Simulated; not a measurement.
**LaOF, explained**

**The experiment.** The Crystallography Open Database holds a cell as deposited of trigonal LaOF (space group R-3m), temperature not stated (2015, doi:10.1039/c5dt04028k): a, c = 4.053, 20.220 Å, 15.98 Å³/atom.

Method: r²SCAN, scalar-relativistic; no spin polarisation; PAW, 500 eV, Γ-centred 8×8×8 mesh, 0.05 eV Gaussian smearing; PAW files: the program's generated set soft_2.

The chain of runs began from a cell as deposited in COD, expanded in volume.

The relaxed structure (symmetry read at 0.01 Å). Symmetry: R-3m, No. 166, trigonal system. The conventional cell has a = 4.049 Å, b = 4.049 Å, c = 20.222 Å, α = 90.00°, β = 90.00°, γ = 120.00°. La (site symmetry 3m) has 4 O at 2.41 to 2.42 Å and 4 F at 2.58 to 2.60 Å as nearest neighbours. Around O (site symmetry 3m) lie 4 La at 2.41 to 2.42 Å. F (site symmetry 3m) is surrounded by 4 La at 2.58 to 2.60 Å and 3 F at 2.78 Å and 3 O at 2.91 Å. (Neighbours are counted to 15 % beyond the shortest distance.)

Results at this level of theory:

| Property | Result |
| --- | --- |
| Volume | 15.95 Å³/atom |
| Band gap | 4.67 eV (band path included; the mesh alone gives 4.75 eV) |
| Smallest direct gap | 4.67 eV |
| Bader charges | La 2.21; O -1.37; F -0.84 e |
| f electrons (orthogonalised atomic orbitals) | La 0.27 |
| Formation energy from the elements (0 K, uncorrected) | -4.16 eV/atom |
| Bulk modulus (Birch–Murnaghan) | 119 GPa |
| Pressure derivative B0′ | 5.6 |

Q: Should it be a metal or an insulator?

A: Formal charges La³⁺, O²⁻, F⁻ balance and leave closed shells on every ion, so a band insulator is expected, and the gap is 4.67 eV.

Q: What kind of gap is it?

A: It is direct, 4.67 eV. Within 0.6 eV of the edges the projected states are 85 % O 2p at the top of the valence band and 48 % La 4f at the bottom of the conduction band. The conduction edge mixes several shells, so no single label fits the gap.

Bader charges against formal ones: La +2.21 (+3), O −1.37 (−2), F −0.84 (−1). The cations give up 74 % of the formal charge; Bader charges stay under formal ones because the anions' density reaches into the cations' basins.

Q: How stiff is it, in energy terms?

A: B0·V0 = 118.5 GPa × 15.95 Å³ = 11.80 eV/atom sets the scale: near the minimum ΔE ≈ ½ B0 V0 x², with x = V/V0 − 1, and a pressure of 1.2 GPa squeezes the volume by about 1 %. At the ends of the curve: x = −4.0 % predicts 9.4 meV/atom and the run gives 10.3; x = +7.0 % predicts 28.9 meV/atom and the run gives 25.0. The curve is steeper than the parabola on the compressed side and flatter on the expanded side: the bulk modulus rises with pressure.

**Comparison.** The computed cell (4.049, 20.222 Å, 15.95 Å³/atom) differs from the database's by −0.2 % in volume, about −0.1 % in length. Agreement this close is partly luck: the calculation is for a static lattice, the crystal has zero-point motion and thermal expansion, roughly 0.7 to 1.6 % in volume at 300 K (room temperature assumed) by Grüneisen's rule, γ·3k_BT/(B0·V0) with γ of 1 to 2.5.

Semilocal functionals underestimate band gaps, commonly by a third or more. Scalar-relativistic only: spin–orbit splittings of the heavy atoms' levels are missing.

Wall-clock times with 6 atoms in the input, where recorded: r2SCAN single point, 79 s; r2SCAN fixed-volume relaxation (5 runs), 93 s to 2 min each. They ran on 4 threads of AMD EPYC 7571. Launch command: `dft run input.yaml --threads 4 --pin off --max-ram 8192MiB --backend cpu --events-out ev --progress --plain --runs-dir out`. The times give a sense of scale, and aren't a controlled comparison. The hosts were shared, so the times are rough. The program was a development build.
